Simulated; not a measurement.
One geometry of Al2O3, one setting changed: set of potentials

Method: DFT PBE, scalar-relativistic, plane waves. The atoms stay where they are, in a cell that isn't relaxed at these levels; pressure is positive in compression.

```xyz
10
Lattice="4.8356 -2.7522 0.0000 4.8356 2.7522 0.0000 0.0000 0.0000 4.9245" Properties=species:S:1:pos:R:3 pbc="T T T"
Al    8.0449   -0.8834    4.5885
Al    1.6262   -0.8834    4.5885
Al    8.0449    0.8834    2.1263
Al    1.6262    0.8834    2.1263
O     4.8356   -1.5462    2.4088
O     7.5327   -0.6608    2.8933
O     2.1384   -0.6608    2.8933
O     7.5327    0.6608    0.4310
O     2.1384    0.6608    0.4310
O     4.8356    1.5462    4.8711
```

The Γ-centred k-mesh is 6×6×6, the occupation rule is Gaussian smearing, 0.02 eV and the spin treatment is unpolarised.

```json
{"set of potentials": "PAW (default set)", "cutoff (eV)": "420", "gap on mesh (eV)": "4.35", "P (GPa)": "4.6", "largest force (eV/Å)": "0.172"}
{"set of potentials": "PAW (harder set)", "cutoff (eV)": "930", "gap on mesh (eV)": "4.37", "P (GPa)": "4.6", "largest force (eV/Å)": "0.175"}
{"set of potentials": "norm-conserving potentials", "cutoff (eV)": "1240", "gap on mesh (eV)": "4.35", "P (GPa)": "4.5", "largest force (eV/Å)": "0.171"}
```

This form isn't the usual stable structure of the compound.

Cost: 3 timed runs behind this (PBE single point; inputs of 10 atoms) took 19 to 60 s of wall time each, on 2 threads of Intel Xeon at 2.7 GHz. Launch command: `dft run input.yaml --threads 2 --pin off --max-ram 5120MiB --backend cpu --events-out ev --progress --plain --runs-dir out`. The hosts were shared with other jobs. The program was a development build.
